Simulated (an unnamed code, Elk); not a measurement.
# What DFT gives for ZnS (P6_3mc)

The conventional cell has a = 3.782 Å, b = 3.782 Å, c = 6.209 Å, α = 90.00°, β = 90.00°, γ = 120.00°. Zn (atom 1) is surrounded by 4 S at 2.32 Å. S (atom 3) is surrounded by 4 Zn at 2.32 Å.

The unnamed code runs use the cell relaxed by PAW under their functional, Elk runs the cell as listed.

Question: What are its gap and electron mass? (PBEsol, all-electron LAPW in the unnamed code, scalar-relativistic; a = 3.782, c = 6.209 Å; k mesh 8×8×4, fixed occupations, basis error target 1 meV/atom)

Answer: Kohn-Sham band edges (the gap between refined extrema, the direct gap on the fine mesh): gap = 2.16 eV, least direct gap = 2.16 eV, electron conductivity mass = 0.171 mₑ, ε∞ without local fields (PAW) = 6.46.

Question: How far does TB-mBJ open the gap? (TB-mBJ, all-electron APW+lo in Elk 11.2.3 with local patches, scalar-relativistic; a = 3.811, c = 6.234 Å; k mesh 8×8×4, Fermi-Dirac smearing of 0.027 eV, RKmax 7.5; semilocal: LDA on 8×8×4)

Answer: Kohn-Sham gaps on a k mesh: semilocal gap = 1.99 eV, TB-mBJ gap = 3.91 eV, c = 1.28.

Question: How stiff is it? (PBEsol, all-electron LAPW in the unnamed code, scalar-relativistic; a = 3.782, c = 6.209 Å; k mesh 8×8×4, strains of ±0.008, fixed occupations, basis error target 1 meV/atom)

Answer: Elastic moduli (Hill averages, relaxed ions; θ_D from sound speeds over directions): B = 78.5 GPa, G = 34.2 GPa, C11 = 126 GPa, C33 = 150 GPa, C44 = 28.6 GPa, ν = 0.310, θ_D = 353 K.

Question: How does it vibrate? (PBEsol, all-electron LAPW in the unnamed code, scalar-relativistic; a = 3.782, c = 6.209 Å; k mesh 6×6×4, fixed occupations, basis error target 1 meV/atom; q mesh 1×1×1)

Answer: Harmonic phonons by finite displacements (no LO-TO term; negative means unstable): highest mode = 337 cm⁻¹, lowest optical at Γ = 69.1 cm⁻¹.

Question: How does it screen a field? (PBEsol, PAW on the unnamed code's default frozen-core files (fitted under PBE), scalar-relativistic; a = 3.782, c = 6.209 Å; k mesh 6×6×4, fixed occupations, cutoff 420 eV)

Answer: Dielectric response and Born charges by linear response (direction means): ε∞ = 6.02, largest |Z*| = 1.92 e, ε₀ = 8.8.

Question: How much do local fields and the kernel change ε∞?

Answer: From 6.46 (independent particles) to 6.02 (linear response), -7 %. The two sums use different k meshes, so a part of a few per cent can be the mesh's.

Keep in mind: semilocal gaps are low, and light masses and ε∞ follow the gap (band edges); wurtzite ZnS is metastable at ambient conditions; the listed cell is idealised, measured hot or off later refinements (TB-mBJ); TB-mBJ has no energy functional, levels alone carry meaning (TB-mBJ); constants at zero field, no piezoelectric stiffening (moduli); zone-boundary modes aren't tested (phonons, field response); frozen-core PAW files fitted under PBE, their cores solved anew for the functional of the run (field response); field response not resolved by the mesh (field response); semilocal gaps are low, so ε∞ comes out large.

Run times (wall time, on 1 to 2 threads of various Arm Neoverse and Intel Xeon processors): PBEsol band structure in the unnamed code (2 runs, 4 atoms), 76 s to 2 min each on 2 threads; PBEsol phonon run in the unnamed code (2 runs), 2.8 to 5.5 min each on one thread; PBEsol elastic-constant run in the unnamed code (4 atoms), 20 min on 2 threads. The times give a sense of scale, and aren't a controlled comparison. The hosts were shared with other jobs. The unnamed code was a development build.
